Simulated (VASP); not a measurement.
A run of VASP 6.6.1 is set up as follows.

The input INCAR:

```
SYSTEM = Ti3Pt
PREC = Accurate
ENCUT = 520
EDIFF = 1E-6
ISMEAR = 0
SIGMA = 0.1
LREAL = .FALSE.
LASPH = .TRUE.
NELM = 80
ALGO = Fast
ISIF = 2
LWAVE = .FALSE.
LCHARG = .FALSE.
GGA = PE
NBANDS = 56
```

Contents of KPOINTS:

```
regular mesh
0
G
  4 4 4
  0 0 0
```

POSCAR

```
Ti3Pt
1.0
    5.0257635100      0.0000000000      0.0000000000
    0.0000000000      5.0257635100      0.0000000000
    0.0000000000      0.0000000000      5.0257635100
Ti Pt
6 2
Direct
    0.0000000000      0.2500000000      0.5000000000
    0.0000000000      0.7500000000      0.5000000000
    0.2500000000      0.5000000000      0.0000000000
    0.7500000000      0.5000000000      0.0000000000
    0.5000000000      0.0000000000      0.2500000000
    0.5000000000      0.0000000000      0.7500000000
    0.5000000000      0.5000000000      0.5000000000
    0.0000000000      0.0000000000      0.0000000000
```

Potentials or basis: VASP PAW PBE potentials, release 64 (Ti_sv, Pt).

Command:

```console
$ cat potpaw_PBE.64/Ti_sv/POTCAR potpaw_PBE.64/Pt/POTCAR > POTCAR
$ mpirun -np 1 vasp_std > vasp.out
```

(1) What does it give for the band gap on the k mesh?

(2) Estimate the pressure.

## Answers

(1) none (metal or under the smearing width).

(2) 1.4 GPa.

Cost: the PBE single point behind this (8 atoms in its input) took 4.1 min (wall time) on one MPI rank of Intel Xeon Platinum 8488C (Sapphire Rapids). The host was shared, so the time is rough.
